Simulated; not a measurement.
**TaRu: strain energy, fitted**

TaRu, Pm-3m, a = 3.140 Å. The structure is a COD entry; whether it is the stable form wasn't checked. The program: PBEsol, PAW, 420 eV, Γ-centred 16×16×16 mesh on 2 atoms, Gaussian smearing 0.10 eV; no spin polarisation. Series: equal strain along all axes, cell held, atoms fixed by symmetry; x is the strain in per cent. y is the free energy over the unstrained cell, V0 = 15.477 Å³/atom.

| x (%) | y (meV/atom) |
| --- | --- |
| -6.0 | 519.59 |
| -4.0 | 215.51 |
| -2.0 | ? |
| 0.0 | 0.00 |
| 2.0 | 44.48 |
| 4.0 | 166.20 |
| 6.0 | 350.49 |

Question: Fit y = c2 x² + c3 x³ to the other rows, turn c2 into a modulus, and predict the missing energy.

Answer: Least squares on the rows shown. y = 12.058 x² − 0.39098 x³. In eV per unit strain² c2 is 120.6; the stiffness is B for this strain (E = 9/2 B V0 ε², shape held): 2 × 120.6 × 160.2 / (9 × 15.477) = 277 GPa. At x = -2.0 the fit asked for gives 51.36 meV/atom. The run gave 50.19 meV/atom, so the fit is 1.17 meV/atom too high, within the rms miss on the fitted rows (1.49 meV/atom).

Spin–orbit coupling is left out, which can shift energies with elements as heavy as these.

Time and hardware: 7 of the runs behind this (PBEsol single point; inputs of 2 atoms) needed 2.2 to 7.5 s of wall time each (median 6.2 s), on one thread of Intel Xeon 6975P-C (Granite Rapids) or Intel Xeon Platinum 8259CL (Skylake/Cascade Lake). The hosts were shared with other jobs. The program was a development build.
